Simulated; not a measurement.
Polymorphs of V3As

The calculation used an electronic-structure code, DFT PBE, scalar-relativistic, plane waves, PAW. Settings: cutoff 420 eV, Γ-centred meshes no coarser than 0.19 Å⁻¹ for metals and 0.3 Å⁻¹ for insulators (2π included), Gaussian smearing.

All energies are static (0 K, no zero-point motion). Only the structures computed here compete, so a lower one can exist. The k mesh leaves about 4 meV/atom of noise in metals. No run is spin-polarised.

```tsv
#	started from	space group	atoms	V (Å³/atom)	ΔE (meV/atom)	gap on mesh (eV)
1	database cell	Pm-3n (No. 223)	8	13.2	0	0.00
2	Ni3Sn (D0_19) type	P6_3/mmc (No. 194)	8	13.6	191	0.00
3	BiF3 (D0_3) type	Fm-3m (No. 225)	4	13.3	302	0.00
4	Li3N type	P6/mmm (No. 191)	4	18.2	1121	0.00
```

The lowest structure: Space group Pm-3n (No. 223), cubic, a = 4.730 Å. V has 2 V at 2.36 Å, 4 As at 2.64 Å and 8 V at 2.90 Å; As has 12 V at 2.64 Å. Its energy against the elements is -0.45 eV/atom. Energies over the elements count from the lowest elemental structures computed at the same level, with no empirical corrections.

```cif
data_structure
_symmetry_space_group_name_H-M 'Pm-3n'
_symmetry_Int_Tables_number 223
_cell_length_a 4.7299
_cell_length_b 4.7299
_cell_length_c 4.7299
_cell_angle_alpha 90.000
_cell_angle_beta 90.000
_cell_angle_gamma 90.000
_cell_volume 105.82
loop_
_atom_site_label
_atom_site_type_symbol
_atom_site_symmetry_multiplicity
_atom_site_Wyckoff_symbol
_atom_site_fract_x
_atom_site_fract_y
_atom_site_fract_z
_atom_site_occupancy
V1 V 6 c 0.50000 0.25000 0.00000 1
As1 As 2 a 0.50000 0.50000 0.50000 1
```

The second: Space group P6_3/mmc (No. 194), hexagonal, a = 5.300 Å, c = 4.464 Å. V has 8 V at 2.53–2.77 Å and 4 As at 2.65–2.74 Å; around As lie 12 V at 2.65–2.74 Å.

Cost: 9 of the runs behind this took 3.1 to 97 s of wall time each (median 14 s), on 1 to 2 threads of various AMD EPYC, Arm Neoverse and Intel Xeon processors (where recorded). Launch command of the longest: `dft run input.yaml --threads 1 --pin off --max-ram 2560MiB --backend cpu --events-out ev --progress --plain --runs-dir out`. Some hosts were shared, and the program was a development build.
